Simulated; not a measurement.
# GdPd3 (Pm-3m): a series of runs, part 2 of 2

**4. Relaxation of cell and atoms, PBEsol, collinear spin, ferromagnetic start, target pressure 5 GPa, at which the enthalpy is minimised**

input.yaml reads:

```yaml
crystal:
  lattice:
    - [4.08, 0.0, 0.0]
    - [0.0, 4.08, 0.0]
    - [0.0, 0.0, 4.08]
  atoms:
    - { symbol: Gd, position: [0.0, 0.0, 0.0], spin: 7.0 }
    - { symbol: Pd, position: [0.5, 0.5, 0.0] }
    - { symbol: Pd, position: [0.5, 0.0, 0.5] }
    - { symbol: Pd, position: [0.0, 0.5, 0.5] }
hamiltonian:
  xc: pbesol
  pseudopotentials: { kind: paw }
magnetization:
  spin_polarized: true
kpoints:
  mp_grid: { grid: [7, 7, 7] }
scf:
  occupations: { method: fermi_dirac, width: 0.05 }
output:
  forces: true
  stress: true
  eigenvalues: true
relax:
  f_tol: 0.01
  max_steps: 40
  cell: { stress_tol: 0.05, p_target: 5.0 }
```

Potentials or basis: built-in PAW.

Launch:

```sh
> dft run input.yaml --threads 2 --pin off --max-ram 5632MiB --backend cpu --events-out ev --progress --plain --runs-dir out
```

Standard output:

```text
Warning: RAYON_NUM_THREADS=2 ignored (pool sized by the plan → 2); use --threads N
Engine: dft, aarch64-unknown-linux-gnu
Pseudopotentials: kind: paw
Pseudopotential: Gd, paw, valence charge 18, recommended cutoff 420 eV (normal), Gd.paw
Pseudopotential: Pd, paw, valence charge 18, recommended cutoff 420 eV (normal), Pd.paw
Functional definition: PBEsol
  exchange = pbesol_x
  correlation = pbesol_c
Crystal: 4 atoms, lattice volume = 67.917 Å³
[... 153 lines left out ...]
  k-point 1 ↑: bands = ["-64.3719", "-64.3402", "-64.3387", "-30.2278", "-30.2278", "-30.2268", "-30.1606", "-30.1606", "-30.1595", "-29.9754", "-29.9711", "-29.9711", "-24.3270", "-1.8755", "-1.8373", "-1.8373", "13.3008", "14.5484", "14.5567", "14.9669", "14.9926", "15.0704", "15.0704", "16.1297", "16.1297", "16.1405", "16.1726", "16.1726", "16.1785", "16.1794", "17.0346", "17.2509", "17.2509", "18.3976", "18.5525", "18.9403", "19.1536", "19.1536", "19.5577", "21.8439", "23.1951", "23.2578", "23.2578", "24.2556", "25.9435", "26.3004", "26.3004", "29.6478"]
  k-point 2 ↑: bands = ["-64.3677", "-64.3443", "-64.3387", "-30.2155", "-30.2155", "-30.2125", "-30.1654", "-30.1654", "-30.1604", "-29.9939", "-29.9786", "-29.9786", "-24.3200", "-1.9705", "-1.8482", "-1.8482", "14.0388", "14.9205", "15.0046", "15.1799", "15.2900", "15.4827", "15.4827", "16.0917", "16.0917", "16.1035", "16.1875", "16.2031", "16.2031", "16.2315", "16.7858", "17.5166", "17.5166", "18.0925", "18.3015", "18.3015", "18.5193", "18.6709", "19.5586", "19.9929", "22.4897", "22.4897", "22.8191", "24.3412", "25.7979", "27.3708", "27.3708", "28.5899"]
  k-point 19 ↓: bands = ["-64.3474", "-64.3457", "-64.3457", "-30.2547", "-30.2530", "-30.2530", "-30.1640", "-30.0920", "-30.0920", "-30.0908", "-29.9300", "-29.9300", "-21.2886", "0.1798", "0.1942", "0.1942", "14.7765", "14.8443", "14.8443", "15.3059", "16.5536", "16.5536", "16.6979", "17.2171", "17.3657", "17.3657", "17.5247", "17.5247", "18.9148", "18.9148", "19.2226", "19.3346", "21.0557", "21.1799", "21.1799", "21.3001", "21.3182", "21.3182", "21.5185", "21.9975", "22.3135", "22.3135", "22.7231", "22.7231", "23.5597", "26.7795", "26.7795", "30.9632"]
--- Relaxed structure (5 steps of the walk, 4 accepted, 1 SCFs on fresh bases) ---
  F+E_penalty+E_count = -29951.29799436 eV   max|allowed force component| = 3.116e-29 eV/Å   (the final SCF, on the basis selected at the relaxed cell)
  cell:  # Å, volume = 65.4054 Å³
    - [4.029067535206037, -3.8418290036474546e-34, -9.830267424476516e-35]
    - [-6.319457630020618e-35, 4.029067535206037, 0.0]
    - [3.009265538105056e-35, 0.0, 4.029067535206037]
  atoms:
    - { symbol: Gd, position: [-2.7391471015846876e-48, -7.099422079617439e-48, -6.149105738251326e-48] }
    - { symbol: Pd, position: [0.49999999999999994, 0.49999999999999994, -5.701007126626653e-48] }
    - { symbol: Pd, position: [0.49999999999999994, 2.9560777693619684e-48, 0.49999999999999994] }
    - { symbol: Pd, position: [-1.9284665574492715e-47, 0.49999999999999994, 0.49999999999999994] }
```

It took 31 s on 2 threads of Arm Neoverse V1, shared host; peak memory 0.43 GiB.

Results:

* Free energy: -29951.2980 eV
* Relaxed volume: 16.35 Å³/atom
* Relaxed cell: a = 4.029 Å, b = 4.029 Å, c = 4.029 Å, α = 90.00°, β = 90.00°, γ = 90.00°
* Space group after relaxing (to 0.05 Å): Pm-3m (No. 221)
* Energy change on relaxing (the enthalpy is what falls): +7.8 meV/atom
* Ionic steps: 5
* Pressure after relaxing: 5.0 GPa
* Band gap on the k mesh: none (metal or under the smearing width)
* Net moment: 7.05 μB per cell
* Absolute moment: 7.06 μB per cell
* Site moments: Gd +6.91; Pd +0.01 μB

Step by step:
```tsv
step	energy change (eV)	largest force (eV/Å)	volume (Å³)
1	0.0000	0.0000	67.92
2	0.0212	0.0000	65.73
3	0.0311	0.0000	65.38
4	0.0304	0.0000	65.41
5	0.0312	0.0000	65.41
```

Final structure:
```
Gd Pd
1.0
     4.02907    0.00000    0.00000
     0.00000    4.02907    0.00000
     0.00000    0.00000    4.02907
Gd Pd
1 3
Direct
  0.00000 0.00000 0.00000
  0.50000 0.50000 0.00000
  0.50000 0.00000 0.50000
  0.00000 0.50000 0.50000
```

Levels at points of the mesh, in eV from the Fermi level:
Spin up:
```csv
k point,band 36,band 37,band 38,band 39,band 40,band 41,band 42,band 43
"(0.00, 0.00, 0.00)",-0.58,-0.10,-0.10,-0.10,3.70,3.70,3.85,3.85
```
Spin down:
```csv
k point,band 30,band 31,band 32,band 33,band 34,band 35
"(0.00, 0.00, 0.00)",-0.10,-0.10,-0.10,1.50,1.50,1.50
```

Caveat: the plane-wave basis is chosen anew once the cell has moved, so the energies of steps on either side of that aren't comparable; spin-orbit coupling is left out, which moves the levels of the heavy elements; without U or exact exchange the f levels are misplaced, which can shift volumes; the PAW data sets come from PBE, with cores solved anew for the run's functional, which leaves a small shift of forces and pressure. The state reached can hang on the start; a lower one may exist.

**5. Relaxation of cell and atoms, PBEsol, collinear spin, ferromagnetic start, target pressure 10 GPa, at which the enthalpy is minimised**

Changes to input.yaml since step 4:

```diff
@@ -26,2 +26,2 @@
   max_steps: 40
-  cell: { stress_tol: 0.05, p_target: 5.0 }
+  cell: { stress_tol: 0.05, p_target: 10.0 }
```

Potentials or basis: built-in PAW.

Launch:

```sh
> dft run input.yaml --threads 2 --pin off --max-ram 5632MiB --backend cpu --events-out ev --progress --plain --runs-dir out
```

Standard output:

```text
Warning: RAYON_NUM_THREADS=2 ignored (pool sized by the plan → 2); use --threads N
Engine: dft, aarch64-unknown-linux-gnu
Pseudopotentials: kind: paw
Pseudopotential: Gd, paw, valence charge 18, recommended cutoff 420 eV (normal), Gd.paw
Pseudopotential: Pd, paw, valence charge 18, recommended cutoff 420 eV (normal), Pd.paw
Functional definition: PBEsol
  exchange = pbesol_x
  correlation = pbesol_c
Crystal: 4 atoms, lattice volume = 67.917 Å³
Basis set: ecut = 420 eV, 1357 PW (Γ), exchange–correlation on 60×60×60 points (8 copies of the dense FFT grid, shifted against one another)
Bands: 48, of which v1, the nominal top of the filled ones, is band 36 counted from 1 (35 counted from 0)
Symmetry: 48 space group operations
Space group: Pm-3m (ITA 221), of the structure as read, at distance tolerance 4.1e-5 Å
Magnetic group: BNS 221.92 (UNI 1594), of the structure as read, at distance tolerance 4.1e-5 Å
k-points: 20 of 343
Non-local potential: Gd, projectors of the file, l = 0: 3, l = 1: 2, l = 2: 2, l = 3: 3
Non-local potential: Pd, projectors of the file, l = 0: 2, l = 1: 2, l = 2: 2, l = 3: 1
PAW form: soft (Blöchl's): semilocal exchange-correlation on the pseudo side does not see the compensation charge
PAW frozen core: Gd, regenerated for the run's functional, and the local potential with it (the file was generated under x = pbe(κ = 0.804, μ = 0.2195149727645171), c = pbe(β = 0.06672455060314922))
PAW frozen core: Pd, regenerated for the run's functional, and the local potential with it (the file was generated under x = pbe(κ = 0.804, μ = 0.2195149727645171), c = pbe(β = 0.06672455060314922))
PAW one-centre angular grid: Gd, 590 points (default); XC on 64 Gauss nodes
PAW one-centre angular grid: Pd, 590 points (default); XC on 64 Gauss nodes
Initial density: superposition of atomic densities (chi_scale 0.1, normalization cell, long waves kept (reshape's long-wave potential 0.00 eV rms))
Starting moments: Σ|m| = 7 μB on 1 of 4 sites
[... 122 lines left out ...]
  E_ewald      = -10716.745559
  E_core_change = 1.568743  (= ΣΔE_core)
  E_smearing   = -0.010402  (= −TS)
  E_closure    = -0.000000  (closes the sum)
  Σ components = -29951.214778   (vs F -29951.214778, Δ=0.00e0)
--- Forces (eV/Å), atoms counted from 1 ---
  atom   1  Gd     0.00000000     0.00000000     0.00000000
  atom   2  Pd     0.00000000    -0.00000000     0.00000000
  atom   3  Pd     0.00000000    -0.00000000     0.00000000
  atom   4  Pd    -0.00000000    -0.00000000    -0.00000000
  max |Σ_I F_I| component: 2.29e-29 eV/Å
--- Stress (GPa, compression-positive) ---
       10.026032       0.000000      -0.000000
        0.000000      10.026032       0.000000
       -0.000000       0.000000      10.026032
  P = ⅓ Tr σ = 10.0260 GPa (100.260 kbar)
--- Band table (eV; the first three rows and the last of 40) ---
  k-point 0 ↑: bands = ["-63.7624", "-63.7228", "-63.7228", "-29.6328", "-29.6328", "-29.6328", "-29.5489", "-29.5489", "-29.5489", "-29.3469", "-29.3469", "-29.3469", "-23.5911", "-1.1117", "-1.1117", "-1.1117", "13.5749", "14.8697", "14.8697", "15.3338", "15.4144", "15.4144", "15.4144", "16.9002", "16.9002", "16.9002", "16.9160", "16.9160", "16.9160", "16.9254", "17.7195", "17.7195", "17.7195", "19.1724", "19.1724", "19.7557", "20.2572", "20.2572", "20.2572", "24.1474", "24.1474", "24.2812", "24.2812", "24.2812", "26.8733", "26.8733", "26.8733", "31.5039"]
  k-point 1 ↑: bands = ["-63.7606", "-63.7246", "-63.7228", "-29.6274", "-29.6274", "-29.6263", "-29.5506", "-29.5506", "-29.5494", "-29.3556", "-29.3506", "-29.3506", "-23.5875", "-1.1604", "-1.1175", "-1.1175", "13.8552", "15.0390", "15.0425", "15.4715", "15.4901", "15.5719", "15.5719", "16.8700", "16.8700", "16.8850", "16.9184", "16.9203", "16.9203", "16.9265", "17.6256", "17.8533", "17.8533", "19.0432", "19.2068", "19.6148", "19.8339", "19.8339", "20.2576", "22.5925", "23.9774", "24.0285", "24.0285", "25.0569", "26.7983", "27.1511", "27.1511", "30.5387"]
  k-point 2 ↑: bands = ["-63.7559", "-63.7292", "-63.7228", "-29.6135", "-29.6135", "-29.6099", "-29.5561", "-29.5561", "-29.5504", "-29.3769", "-29.3591", "-29.3591", "-23.5793", "-1.2673", "-1.1306", "-1.1306", "14.6073", "15.4407", "15.5081", "15.6935", "15.8192", "16.0145", "16.0145", "16.8223", "16.8223", "16.8371", "16.8866", "16.9404", "16.9404", "16.9697", "17.3971", "18.1452", "18.1452", "18.7262", "18.9437", "18.9437", "19.1794", "19.3305", "20.2586", "20.7047", "23.2316", "23.2316", "23.5798", "25.1344", "26.6438", "28.2423", "28.2423", "29.4950"]
  k-point 19 ↓: bands = ["-63.7319", "-63.7299", "-63.7299", "-29.6545", "-29.6525", "-29.6525", "-29.5657", "-29.4735", "-29.4735", "-29.4721", "-29.3058", "-29.3058", "-20.5518", "0.8771", "0.8937", "0.8937", "15.2824", "15.3502", "15.3502", "15.8605", "17.1161", "17.1161", "17.2669", "17.8064", "17.9611", "17.9611", "18.1332", "18.1332", "19.5888", "19.5888", "19.9090", "19.9654", "21.7870", "21.9138", "21.9138", "22.0438", "22.0630", "22.0630", "22.2721", "22.7795", "23.1034", "23.1034", "23.5044", "23.5044", "24.3400", "27.6196", "27.6196", "32.0295"]
--- Relaxed structure (5 steps of the walk, 4 accepted, 1 SCFs on fresh bases) ---
  F+E_penalty+E_count = -29951.21477804 eV   max|allowed force component| = 1.847e-29 eV/Å   (the final SCF, on the basis selected at the relaxed cell)
  cell:  # Å, volume = 63.6166 Å³
    - [3.991996587810007, -5.216060266048763e-34, 3.7716128077583367e-34]
    - [7.623472696532809e-34, 3.991996587810007, -1.2839532962581572e-34]
    - [8.907425992790964e-34, -1.2839532962581572e-34, 3.991996587810007]
  atoms:
    - { symbol: Gd, position: [-1.0154409612303212e-46, -3.3428774831584476e-47, -2.683246140327851e-48] }
    - { symbol: Pd, position: [0.5, 0.5, -8.055712836217878e-48] }
    - { symbol: Pd, position: [0.5, 9.039290249531806e-48, 0.5] }
    - { symbol: Pd, position: [7.321237093884542e-47, 0.5, 0.5] }
```

Wall time 31 s (2 threads of Arm Neoverse V1, shared host); peak memory 0.43 GiB.

What came out:

```
Free energy                                            : -29951.2148 eV
Relaxed volume                                         : 15.90 Å³/atom
Relaxed cell                                           : a = 3.992 Å, b = 3.992 Å, c = 3.992 Å, α = 90.00°, β = 90.00°, γ = 90.00°
Space group after relaxing (to 0.05 Å)                 : Pm-3m (No. 221)
Energy change on relaxing (the enthalpy is what falls) : +28.6 meV/atom
Ionic steps                                            : 5
Pressure after relaxing                                : 10.0 GPa
Band gap on the k mesh                                 : none (metal or under the smearing width)
Net moment                                             : 7.05 μB per cell
Absolute moment                                        : 7.06 μB per cell
Site moments                                           : Gd +6.91; Pd +0.01 μB
```

The path:
| step | energy change (eV) | largest force (eV/Å) | volume (Å³) |
| --- | --- | --- | --- |
| 1 | 0.0000 | 0.0000 | 67.92 |
| 2 | 0.0775 | 0.0000 | 64.25 |
| 3 | 0.1178 | 0.0000 | 63.54 |
| 4 | 0.1129 | 0.0000 | 63.62 |
| 5 | 0.1145 | 0.0000 | 63.62 |

Final structure:
```yaml
crystal:
  lattice:
    - [3.99200, 0.00000, 0.00000]
    - [0.00000, 3.99200, 0.00000]
    - [0.00000, 0.00000, 3.99200]
  atoms:
    - { symbol: Gd, position: [0.00000, 0.00000, 0.00000] }
    - { symbol: Pd, position: [0.50000, 0.50000, 0.00000] }
    - { symbol: Pd, position: [0.50000, 0.00000, 0.50000] }
    - { symbol: Pd, position: [0.00000, 0.50000, 0.50000] }
```

Caveat: the plane-wave basis is chosen anew once the cell has moved, so the energies of steps on either side of that aren't comparable; spin-orbit coupling is left out, which moves the levels of the heavy elements; without U or exact exchange the f levels are misplaced, which can shift volumes; the PAW data sets come from PBE, with cores solved anew for the run's functional, which leaves a small shift of forces and pressure. The state reached can hang on the start; a lower one may exist.

**6. Relaxation of cell and atoms, PBEsol, collinear spin, ferromagnetic start, target pressure 20 GPa, at which the enthalpy is minimised**

Changes to input.yaml since step 5:

```diff
@@ -23,2 +23,6 @@
   eigenvalues: true
+  write_density: true
+  write_potential: true
+  elf: true
+  volumetric_format: npy
 relax:
@@ -26,2 +30,2 @@
   max_steps: 40
-  cell: { stress_tol: 0.05, p_target: 10.0 }
+  cell: { stress_tol: 0.05, p_target: 20.0 }
```

Potentials or basis: built-in PAW.

Launch:

```sh
> dft run input.yaml --threads 2 --pin off --max-ram 5632MiB --backend cpu --events-out ev --progress --plain --runs-dir out
```

It took 28 s on 2 threads of Arm Neoverse V1, shared host; peak memory 0.43 GiB.

It converged, with:

- Free energy: -29950.9480 eV
- Relaxed volume: 15.18 Å³/atom
- Relaxed cell: a = 3.931 Å, b = 3.931 Å, c = 3.931 Å, α = 90.00°, β = 90.00°, γ = 90.00°
- Space group after relaxing (to 0.05 Å): Pm-3m (No. 221)
- Energy change on relaxing (the enthalpy is what falls): +95.3 meV/atom
- Ionic steps: 5
- Pressure after relaxing: 20.0 GPa
- Band gap on the k mesh: none (metal or under the smearing width)
- Net moment: 7.05 μB per cell
- Absolute moment: 7.05 μB per cell
- Site moments: Gd +6.89; Pd +0.01 μB

Step by step:
| step | energy change (eV) | largest force (eV/Å) | volume (Å³) |
| --- | --- | --- | --- |
| 1 | 0.0000 | 0.0000 | 67.92 |
| 2 | 0.7273 | 0.0000 | 58.46 |
| 3 | 0.3239 | 0.0000 | 61.19 |
| 4 | 0.3782 | 0.0000 | 60.73 |
| 5 | 0.3812 | 0.0000 | 60.73 |

Final structure:
```
CELL_PARAMETERS angstrom
3.93066 0.00000 0.00000
0.00000 3.93066 0.00000
0.00000 0.00000 3.93066
ATOMIC_POSITIONS crystal
Gd 0.00000 0.00000 0.00000
Pd 0.50000 0.50000 0.00000
Pd 0.50000 0.00000 0.50000
Pd 0.00000 0.50000 0.50000
```

Levels at points of the mesh, in eV from the Fermi level:
Spin up:
```tsv
k point	band 37	band 38	band 39	band 40	band 41	band 42
(0.00, 0.00, 0.00)	-0.07	-0.07	-0.07	3.98	3.98	4.08
```
Spin down:
| k point | band 29 | band 30 | band 31 | band 32 | band 33 | band 34 | band 35 | band 36 |
| --- | --- | --- | --- | --- | --- | --- | --- | --- |
| (0.00, 0.00, 0.00) | -0.59 | -0.06 | -0.06 | -0.06 | 1.61 | 1.61 | 1.61 | 1.67 |

Caveat: the plane-wave basis is chosen anew once the cell has moved, so the energies of steps on either side of that aren't comparable; spin-orbit coupling is left out, which moves the levels of the heavy elements; without U or exact exchange the f levels are misplaced, which can shift volumes; the PAW data sets come from PBE, with cores solved anew for the run's functional, which leaves a small shift of forces and pressure. The state reached can hang on the start; a lower one may exist.

**7. Relaxation of cell and atoms, PBEsol, collinear spin, ferromagnetic start, target pressure 30 GPa, at which the enthalpy is minimised**

Changes to input.yaml since step 6:

```diff
@@ -23,6 +23,2 @@
   eigenvalues: true
-  write_density: true
-  write_potential: true
-  elf: true
-  volumetric_format: npy
 relax:
@@ -30,2 +26,2 @@
   max_steps: 40
-  cell: { stress_tol: 0.05, p_target: 20.0 }
+  cell: { stress_tol: 0.05, p_target: 30.0 }
```

Launch:

```sh
> dft run input.yaml --threads 2 --pin off --max-ram 5632MiB --backend cpu --events-out ev --progress --plain --runs-dir out
```

It took 24 s on 2 threads of Arm Neoverse V1, shared host; peak memory 0.43 GiB.

The run converged. Its results:

```yaml
Free_energy: -29950.5897 eV
Relaxed_volume: 14.60 Å³/atom
Relaxed_cell: a = 3.880 Å, b = 3.880 Å, c = 3.880 Å, α = 90.00°, β = 90.00°, γ = 90.00°
Space_group_after_relaxing_to_0.05_Å: Pm-3m (No. 221)
Energy_change_on_relaxing_the_enthalpy_is_what_falls: +184.9 meV/atom
Ionic_steps: 5
Pressure_after_relaxing: 30.0 GPa
Band_gap_on_the_k_mesh: none (metal or under the smearing width)
Net_moment: 7.05 μB per cell
Absolute_moment: 7.05 μB per cell
Site_moments: Gd +6.88; Pd +0.02 μB
```

Step by step:
```tsv
step	energy change (eV)	largest force (eV/Å)	volume (Å³)
1	0.0000	0.0000	67.92
2	0.7273	0.0000	58.46
3	0.7376	0.0000	58.41
4	0.7354	0.0000	58.42
5	0.7396	0.0000	58.42
```

Final structure:
```xyz
4
Lattice="3.8801 0.0000 0.0000 0.0000 3.8801 0.0000 0.0000 0.0000 3.8801" Properties=species:S:1:pos:R:3 pbc="T T T"
Gd    0.0000    0.0000    0.0000
Pd    1.9401    1.9401    0.0000
Pd    1.9401    0.0000    1.9401
Pd    0.0000    1.9401    1.9401
```

Levels at points of the mesh, in eV from the Fermi level:
Spin up:
| k point | band 36 | band 37 | band 38 | band 39 | band 40 | band 41 | band 42 | band 43 |
| --- | --- | --- | --- | --- | --- | --- | --- | --- |
| (0.00, 0.00, 0.00) | -0.61 | -0.05 | -0.05 | -0.05 | 4.14 | 4.14 | 4.22 | 4.22 |
Spin down:
```tsv
k point	band 29	band 30	band 31	band 32	band 33	band 34	band 35	band 36
(0.00, 0.00, 0.00)	-0.60	-0.04	-0.04	-0.04	1.66	1.66	1.66	1.72
```

Caveat: the plane-wave basis is chosen anew once the cell has moved, so the energies of steps on either side of that aren't comparable; spin-orbit coupling is left out, which moves the levels of the heavy elements; without U or exact exchange the f levels are misplaced, which can shift volumes; the PAW data sets come from PBE, with cores solved anew for the run's functional, which leaves a small shift of forces and pressure.

**8. The runs side by side**

| cell | target pressure (GPa) | gap on the mesh (eV) | pressure (GPa) | moment (μB) |
| --- | --- | --- | --- | --- |
| relaxed | 0 | none | 0.0 | 7.05 |
| relaxed to 2 GPa | 2 | none | 2.0 | 7.05 |
| relaxed to 5 GPa | 5 | none | 5.0 | 7.05 |
| relaxed to 10 GPa | 10 | none | 10.0 | 7.05 |
| relaxed to 20 GPa | 20 | none | 20.0 | 7.05 |
| relaxed to 30 GPa | 30 | none | 30.0 | 7.05 |

Alike in all rows: task relaxation of cell and atoms; level PBEsol; potentials or basis built-in PAW; spin collinear, ferromagnetic start; k mesh 7 × 7 × 7; cutoff (eV) 420; smearing fermi-dirac 0.05 eV.

Caveats: the plane-wave basis is chosen anew once the cell has moved, so the energies of steps on either side of that aren't comparable; spin-orbit coupling is left out, which moves the levels of the heavy elements; without U or exact exchange the f levels are misplaced, which can shift volumes; the PAW data sets come from PBE, with cores solved anew for the run's functional, which leaves a small shift of forces and pressure.

Total energies depend on the potentials used, so only differences within one code and one set of settings carry meaning.
